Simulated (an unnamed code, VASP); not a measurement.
This is a calculation of Cu for VASP 6.6.1.

INCAR

```
SYSTEM = Cu
PREC = Accurate ; ENCUT = 520
EDIFF = 1E-7 ; ISMEAR = -1
SIGMA = 0.05 ; LREAL = .FALSE.
LASPH = .TRUE. ; NELM = 100
ALGO = Normal ; ISIF = 2
LWAVE = .FALSE. ; LCHARG = .FALSE.
GGA = PS ; NBANDS = 18
```

KPOINTS

```
regular mesh
0
G
  12 12 7
  0 0 0
```

File POSCAR:

```
Cu
1.0
    2.4998479218      0.0000000000      0.0000000000
   -1.2499239609      2.1649318059      0.0000000000
    0.0000000000      0.0000000000      4.0569889027
Cu
2
Direct
    0.6666666667      0.3333333333      0.7500000000
    0.3333333333      0.6666666667      0.2500000000
```

Potentials or basis: VASP PAW PBE potentials, release 64 (Cu).

Run with:

```sh
$ cat potpaw_PBE.64/Cu/POTCAR > POTCAR
$ mpirun -np 1 vasp_std > vasp.out
```

Task: Set up the same calculation for the unnamed code. Potentials there: unnamed-code PAW.

Result: As run (the cutoff follows the program's own potentials):

Contents of input.yaml:

```yaml
crystal:
  lattice:
    - [2.4998479218, 0.0, 0.0]
    - [-1.2499239609, 2.1649318059, 0.0]
    - [0.0, 0.0, 4.0569889027]
  atoms:
    - { symbol: Cu, position: [0.6666666667, 0.3333333333, 0.75] }
    - { symbol: Cu, position: [0.3333333333, 0.6666666667, 0.25] }
hamiltonian:
  xc: pbesol
  pseudopotentials: { kind: paw }
kpoints:
  mp_grid: { grid: [12, 12, 7] }
scf:
  occupations: { method: fermi_dirac, width: 0.05 }
output:
  forces: true
  stress: true
  eigenvalues: true
```

Potentials or basis: unnamed-code PAW.

Command:

```bash
$ dft run input.yaml --threads 1 --pin off --max-ram 3584MiB --backend cpu --events-out ev --progress --plain --runs-dir out
```

Both were run:

|  | VASP | unnamed code | unnamed code less VASP |
| --- | --- | --- | --- |
| gap on the k mesh at the Fermi level (eV) | none | none | - |
| pressure (GPa) | 6.5 | 5.8 | -0.74 |
| largest component of the traceless stress (GPa) | 0.40 | 0.45 | +0.056 |

A gap of «none» marks a metal or a gap that the smearing closes. With one functional, cell and mesh, what is left measures potentials, basis and numerics. The two sets of potentials don't hold the same shells in valence.

Caveats: the PAW data sets were made with another functional, which shifts forces and pressure a little (VASP); the PAW data sets come from PBE, with cores solved anew for the run's functional, which leaves a small shift of forces and pressure (unnamed code).

How long it took:

- unnamed code: 2 s of wall time on 1 thread of an Intel Xeon at 2.3 GHz, started by `dft run input.yaml --threads 1 --pin off --max-ram 3584MiB --backend cpu --events-out ev --progress --plain --runs-dir out`.

Each run was timed once on a shared host, so it is rough. A time includes anything else that the run computed. The unnamed code was a development build.
